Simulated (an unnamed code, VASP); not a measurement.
## One calculation of ZnO, two programs

The input INCAR:

```
SYSTEM = ZnO
  PREC = Accurate
  ENCUT = 520
  EDIFF = 1E-6
  ISMEAR = -1
  SIGMA = 0.05
  LREAL = .False.
  LASPH = .True.
  NELM = 100
  ALGO = Normal
  ISIF = 2
  LWAVE = .False.
  LCHARG = .False.
  GGA = CA
  NBANDS = 26
```

Contents of KPOINTS:

```
regular mesh
0
Gamma
  12 12 7
  0 0 0
```

Contents of POSCAR:

```
ZnO
1.0
    3.2373510235      0.0000000000      0.0000000000
   -1.6186755117      2.8036282273      0.0000000000
    0.0000000000      0.0000000000      5.2220613000
Zn O
2 2
Direct
    0.6666666700      0.3333333300      0.5197412263
    0.3333333300      0.6666666700      0.0005917000
    0.6666666700      0.3333333300      0.8797183000
    0.3333333300      0.6666666700      0.3797183000
```

Input for the unnamed code:

```yaml
crystal:
  lattice:
    - [3.2373510235, 0.0, 0.0]
    - [-1.6186755117, 2.8036282273, 0.0]
    - [0.0, 0.0, 5.2220613]
  atoms:
    - { symbol: Zn, position: [0.66666667, 0.33333333, 0.5197412263] }
    - { symbol: Zn, position: [0.33333333, 0.66666667, 0.0005917] }
    - { symbol: O, position: [0.66666667, 0.33333333, 0.8797183] }
    - { symbol: O, position: [0.33333333, 0.66666667, 0.3797183] }
hamiltonian:
  xc: lda
  pseudopotentials:
    kind: all_electron
    lapw: { muffin_tin_radii: { Zn: 1.032, O: 0.773 } }
kpoints:
  mp_grid: { grid: [12, 12, 7] }
scf:
  occupations: { method: fermi_dirac, width: 0.05 }
  convergence: { dr2_threshold: 1.0e-09 }
output:
  eigenvalues: true
  forces: true
  stress: true
basis:
  ecutwfc: 400
```

The cell is a database's computed one.

Alike in both runs: task single point; functional LDA; k mesh 12 × 12 × 7; occupations fermi-dirac, width 0.05 eV; no spin polarisation.

```csv
,VASP,unnamed code
version,VASP 6.6.1,unnamed code
potentials or method,"VASP PAW LDA potentials, release 64 (Zn, O)","all-electron LAPW, scalar-relativistic"
plane-wave cutoff (eV),520,see its input
```

|  | VASP | unnamed code | unnamed code less VASP |
| --- | --- | --- | --- |
| gap on the k mesh at the Fermi level (eV) | 0.72 | 0.73 | +0.003 |
| least direct gap on the mesh (eV) | 0.72 | 0.73 | +0.003 |
| pressure (GPa) | -5.0 | -6.0 | -0.96 |
| largest component of the traceless stress (GPa) | 3.57 | 3.34 | -0.229 |
| rms of the force components (eV/Å) | 0.475 | 0.458 | -0.0165 |

Atom by atom the forces differ by 0.017 eV/Å (rms over components). The unnamed code ran all-electron here, so the differences hold the error of VASP's frozen core and of both bases.

Caveats: forces of over 1 eV/Å show positions far from the minimum, so gaps and moduli don't describe the material at rest. LDA gaps usually lie below the measured ones, often by a third to a half.

Time and hardware:

|  | unnamed code | VASP |
| --- | --- | --- |
| wall time | 39 s | not given |
| run on | 4 threads | 1 core |
| processor | Intel Xeon 6975P-C (Granite Rapids) | Intel Xeon 6975P-C |
| launch command | `dft run input.yaml --threads 4 --pin off --max-ram 10240MiB --backend cpu --events-out ev --progress --plain --runs-dir out` | `mpirun -np 1 vasp_std > vasp.out` |

Each run was timed once on a shared host, so it is rough. A run may also have computed things that aren't shown. The unnamed code was a development build.
